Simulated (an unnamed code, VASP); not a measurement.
# Fe3Ge: VASP beside the unnamed code

The input INCAR:

```
SYSTEM = Fe3Ge
PREC = Accurate
ENCUT = 520
EDIFF = 1E-7
ISMEAR = -1
SIGMA = 0.05
LREAL = .False.
LASPH = .True.
NELM = 150
ALGO = Fast
ISIF = 2
LWAVE = .False.
LCHARG = .False.
ISPIN = 2
MAGMOM = 0 3 3 3
LORBIT = 11
LMAXMIX = 4
GGA = PS
NBANDS = 31
```

File KPOINTS:

```
Automatic mesh
0
Gamma
  8 8 8
  0 0 0
```

File POSCAR:

```
Fe3Ge
1.0
    0.0000000000      2.8562856173      2.8562856173
    2.8562856173      0.0000000000      2.8562856173
    2.8562856173      2.8562856173      0.0000000000
Ge Fe
1 3
Direct
    0.0000000000      0.0000000000      0.0000000000
    0.7500000000      0.7500000000      0.7500000000
    0.2500000000      0.2500000000      0.2500000000
    0.5000000000      0.5000000000      0.5000000000
```

File input.yaml:

```yaml
crystal:
  lattice:
    - [0.0, 2.8562856173, 2.8562856173]
    - [2.8562856173, 0.0, 2.8562856173]
    - [2.8562856173, 2.8562856173, 0.0]
  atoms:
    - { symbol: Ge, position: [0.0, 0.0, 0.0] }
    - { symbol: Fe, position: [0.75, 0.75, 0.75], spin: 3.0 }
    - { symbol: Fe, position: [0.25, 0.25, 0.25], spin: 3.0 }
    - { symbol: Fe, position: [0.5, 0.5, 0.5], spin: 3.0 }
hamiltonian:
  xc: pbesol
  pseudopotentials: { kind: paw }
magnetization:
  spin_polarized: true
kpoints:
  mp_grid: { grid: [8, 8, 8] }
scf:
  occupations: { method: fermi_dirac, width: 0.05 }
output:
  forces: true
  stress: true
  eigenvalues: true
  write_density: true
  write_potential: true
  elf: true
  volumetric_format: npy
```

The cell comes from a database or a generator and needn't be the stable form of this composition.

Alike in both runs: task single point; functional PBEsol; k mesh 8 × 8 × 8; occupations fermi-dirac, width 0.05 eV; collinear spin.

```csv
,VASP,unnamed code
version,VASP 6.6.1,unnamed code
potentials or method,"VASP PAW PBE potentials, release 64 (Ge_d, Fe)",unnamed-code PAW
plane-wave cutoff (eV),520,420
valence electrons in the cell,38,62
```

```tsv
	VASP	unnamed code	unnamed code less VASP
gap on the k mesh at the Fermi level (eV)	none	none	-
pressure (GPa)	-8.3	-8.6	-0.30
net moment per atom (μB)	1.32	1.32	-0.006
size of the moment on the site where the two differ most (μB)	0.07	0.05	-0.023
```

Site moments also hang on the region over which each program counts them. A gap of «none» marks a metal or a gap that the smearing closes. With one functional, cell and mesh, what is left measures potentials, basis and numerics. The two sets of potentials don't hold the same shells in valence.

Caveats: the PAW data sets were made with another functional, which shifts forces and pressure a little (VASP); the PAW data sets come from PBE, with cores solved anew for the run's functional, which leaves a small shift of forces and pressure (unnamed code).

How long it took:

- unnamed code: 8.4 s of wall time on 1 thread of an Intel Xeon at 2.3 GHz, started by `dft run input.yaml --threads 1 --pin off --max-ram 3584MiB --backend cpu --events-out ev --progress --plain --runs-dir out`.

Each time is that of a single run on a shared host, so it is rough. A run may also have computed things that aren't shown. The unnamed code was a development build. These times show the scale of the cost.
